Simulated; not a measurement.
# Density of states of NaHg₂

```
Na Hg
1.0
     5.02900    0.00000    0.00000
    -2.51450    4.35524    0.00000
     0.00000    0.00000    3.23040
Na Hg
1 2
Cartesian
  0.0000 0.0000 0.0000
  0.0000 2.9035 1.6152
  2.5145 1.4517 1.6152
```

The cell is COD entry 2310236, as deposited and not checked against the literature; nothing was relaxed.

Spin–orbit coupling is left out, though it moves levels of the heavy atoms by tenths of an eV or more.

All numbers below come from DFT, PBEsol, all-electron LAPW, scalar-relativistic.

Settings: a Γ-centred 8×8×10 k mesh, Fermi–Dirac smearing of 0.05 eV, basis error target 1 meV/atom, no spin polarisation.

States per eV and cell, averaged over 0.6 eV, from -8.2 to 6.6 eV, with energies (bin centres) from the Fermi level; empty bins are left out. The partial columns, the largest 3 alone, are projections on Löwdin-orthogonalised atomic shells (those that the program's projection atoms carry: the occupied ones and, for some elements, an empty d or f shell; other empty shells have no column), summed over atoms of an element. Weights on diffuse s and p shells depend on that basis and aren't pure angular character.

```json
{"E (eV)": "-8.0", "total": "5.21", "Hg 5d": "4.70", "Hg 6s": "0.41", "Na 3s": "0.09"}
{"E (eV)": "-7.4", "total": "11.67", "Hg 5d": "10.76", "Hg 6s": "0.78", "Na 3s": "0.10"}
{"E (eV)": "-6.8", "total": "9.87", "Hg 5d": "9.55", "Hg 6s": "0.22", "Na 3s": "0.07"}
{"E (eV)": "-6.2", "total": "7.49", "Hg 5d": "7.18", "Hg 6s": "0.21", "Na 3s": "0.08"}
{"E (eV)": "-5.6", "total": "0.88", "Hg 5d": "0.40", "Hg 6s": "0.39", "Na 3s": "0.08"}
{"E (eV)": "-5.0", "total": "0.61", "Hg 5d": "0.15", "Hg 6s": "0.38", "Na 3s": "0.06"}
{"E (eV)": "-4.4", "total": "0.85", "Hg 5d": "0.15", "Hg 6s": "0.59", "Na 3s": "0.09"}
{"E (eV)": "-3.8", "total": "0.84", "Hg 5d": "0.12", "Hg 6s": "0.63", "Na 3s": "0.06"}
{"E (eV)": "-3.2", "total": "0.67", "Hg 5d": "0.07", "Hg 6s": "0.52", "Na 3s": "0.03"}
{"E (eV)": "-2.6", "total": "0.50", "Hg 5d": "0.04", "Hg 6s": "0.40", "Na 3s": "0.02"}
{"E (eV)": "-2.0", "total": "0.65", "Hg 5d": "0.03", "Hg 6s": "0.40", "Na 3s": "0.13"}
{"E (eV)": "-1.4", "total": "0.77", "Hg 5d": "0.03", "Hg 6s": "0.30", "Na 3s": "0.25"}
{"E (eV)": "-0.8", "total": "0.81", "Hg 5d": "0.02", "Hg 6s": "0.22", "Na 3s": "0.25"}
{"E (eV)": "-0.2", "total": "1.08", "Hg 5d": "0.02", "Hg 6s": "0.19", "Na 3s": "0.24"}
{"E (eV)": "0.4", "total": "0.91", "Hg 5d": "0.01", "Hg 6s": "0.11", "Na 3s": "0.14"}
{"E (eV)": "1.0", "total": "0.78", "Hg 5d": "0.01", "Hg 6s": "0.08", "Na 3s": "0.08"}
{"E (eV)": "1.6", "total": "1.03", "Hg 5d": "0.02", "Hg 6s": "0.12", "Na 3s": "0.18"}
{"E (eV)": "2.2", "total": "1.47", "Hg 5d": "0.02", "Hg 6s": "0.15", "Na 3s": "0.21"}
{"E (eV)": "2.8", "total": "1.03", "Hg 5d": "0.01", "Hg 6s": "0.07", "Na 3s": "0.10"}
{"E (eV)": "3.4", "total": "1.05", "Hg 5d": "0.01", "Hg 6s": "0.08", "Na 3s": "0.12"}
{"E (eV)": "4.0", "total": "0.99", "Hg 5d": "0.01", "Hg 6s": "0.08", "Na 3s": "0.13"}
{"E (eV)": "4.6", "total": "1.39", "Hg 5d": "0.01", "Hg 6s": "0.09", "Na 3s": "0.21"}
{"E (eV)": "5.2", "total": "1.36", "Hg 5d": "0.01", "Hg 6s": "0.06", "Na 3s": "0.16"}
{"E (eV)": "5.8", "total": "1.47", "Hg 5d": "0.00", "Hg 6s": "0.04", "Na 3s": "0.14"}
{"E (eV)": "6.4", "total": "1.48", "Hg 5d": "0.00", "Hg 6s": "0.03", "Na 3s": "0.07"}
```

**Question.** Where is the centre of the filled Hg 5d states between -14 eV and the top of the filled states?

**Answer.** -6.98 eV from the Fermi level.

Timing: the run behind this (3 atoms in its input) took 2 min on one thread of Arm Neoverse V1, with a peak memory of 0.6 GiB. Command: `dft run input.yaml --threads 1 --pin off --max-ram 4096MiB --backend cpu --events-out ev --progress --plain --runs-dir out`. The host was shared, and the program was a development build.
